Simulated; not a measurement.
A plane-wave DFT run (scalar-relativistic PAW potentials unless the input names others): input and command.

```yaml
crystal:
  lattice:
    - [1.90155, -1.90155, 0.0]
    - [1.90155, 0.0, -1.90155]
    - [8.176665, 7.035735, 7.6062]
  atoms:
    - { symbol: Rh, position: [0.6416716667, 0.6666666667, 0.0833166667] }
    - { symbol: Rh, position: [-0.274995, 0.0, 0.91665] }
    - { symbol: Rh, position: [0.2583383333, 0.3333333333, 0.2499833333] }
    - { symbol: Rh, position: [0.4916716667, 0.6666666667, 0.5833166667] }
    - { symbol: Rh, position: [-0.124995, 0.0, 0.41665] }
    - { symbol: Rh, position: [0.1083383333, 0.3333333333, 0.7499833333] }
basis:
  ecutwfc: 420
kpoints:
  mp_grid: { grid: [20, 20, 4] }
hamiltonian:
  xc: pbe
scf:
  occupations: { method: gaussian, width: 0.15 }
  NELM: 400
  max_iter: 60
output:
  forces: true
  eigenvalues: true
  stress: true
```

```bash
dft run input.yaml --threads 2 --pin off --max-ram 5120MiB --backend cpu --events-out ev --progress --plain --runs-dir out
```

Question: What will the program do with this input?

Answer: The program refuses it, because of a keyword of another program (scf.NELM: not typed → 400). Without that key it is accepted.

Abridged log:
```
Error: YAML parse error: error: line 21 column 3: unknown field `NELM`, expected one of max_iter, algorithm, n_extra_bands, self_checks, convergence, lower_state_search, omitted_lower_state_checks, lower_solution_reach, mixing, occupations, eigensolver, initial_density, exx
  --> <input>:21:3
   |
19 | scf:
20 |   occupations: { method: gaussian, width: 0.15 }
21 |   NELM: 400
   |   ^ unknown field `NELM`, expected one of max_iter, algorithm, n_extra_bands, self_checks, convergence, lower_state_search, omitted_lower_state_checks, lower_solution_reach, mixing, occupations, eigensolver, initial_density, exx
22 |   max_iter: 60
23 | output:
   |
```